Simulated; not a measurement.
The system is SnSb (Stistaite).

```xyz
2
Lattice="2.1534 1.2433 3.5737 -2.1534 1.2433 3.5737 0.0000 -2.4865 3.5737" Properties=species:S:1:pos:R:3 pbc="T T T"
Sb    0.0000    0.0000    5.3606
Sn    0.0000    0.0000    0.0000
```

Base run:

```yaml
Program: an electronic-structure code
Functional: PBEsol
Potentials_or_basis: all-electron LAPW, scalar-relativistic
Cutoff: 203 eV (chosen from the basis error)
Basis_error_allowed: 0.001 eV/atom
k_mesh: 8 × 8 × 8
Occupations: fermi-dirac, width 0.05 eV
Spin: no spin polarisation
```

Its results: pressure -1.0 GPa.

Task: The run is repeated on the same cell with these changes: functional from PBEsol to LDA. What comes out?

Result: Pressure -2.3 GPa.

LDA binds more tightly than PBEsol, so the same cell stands under less pressure.

Wall-clock times with 2 atoms in the input: PBEsol band structure, 17 s; LDA band structure, 22 s. They ran on one thread of Arm Neoverse V1. This isn't a like-for-like benchmark. The hosts were shared with other jobs. The program was a development build.
